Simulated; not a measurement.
# RbNbO₃

```
Rb Nb O
1.0
     4.00874    0.00000    0.00000
     0.00000    4.00874    0.00000
     0.00000    0.00000    4.31520
Rb Nb O
1 1 3
Direct
  0.00000 0.00000 0.00000
  0.50000 0.50000 0.52510
  0.50000 0.50000 0.95090
  0.50000 0.00000 0.47420
  0.00000 0.50000 0.47420
```

Atom numbers follow the list: Rb1, Nb2, O3, O4, O5.

Structure: COD 1568982, as refined from experiment and not relaxed. It was measured hot, at 540 K.

All numbers are computed: DFT, PBE, all-electron LAPW, scalar-relativistic; DFT, PBE, PAW with the program's default frozen-core files, scalar-relativistic.

For LAPW: a Γ-centred 7×7×7 k mesh, Fermi–Dirac smearing of 0.05 eV, basis error target 1 meV/atom, no spin polarisation. PAW takes a cutoff of 420 eV at this cell. The runs share mesh, smearing and spin set-up. Values come from LAPW unless marked.

```
Pressure at this cell                                                                                                  : 1.80 GPa
Band gap                                                                                                               : 1.56 eV, indirect from A (0.5, 0.5, 0.5) to Γ
Stress xx, yy, zz (compression positive)                                                                               : 2.24, 2.24, 0.92 GPa
Largest force                                                                                                          : 0.0150 Ry/bohr on O3
Smallest direct gap on the path                                                                                        : 2.40 eV
Löwdin charges (with 0.20 e of the cell spilling out of the atomic basis, so their sizes and signs hang on that basis) : Rb1 0.85, Nb2 1.46, O3 -0.67, O4 -0.72 e
Bader charges (from the PAW run)                                                                                       : Rb1 +0.82, Nb2 +2.69, O3 -1.12, O4 -1.19 e
Volume per atom                                                                                                        : 13.87 Å³
```

Time and hardware: of two timed runs behind this (inputs of 5 atoms), the shorter took 23 s of wall time and the longer 97 s, on 2 threads (processor not recorded). The program was a development build.
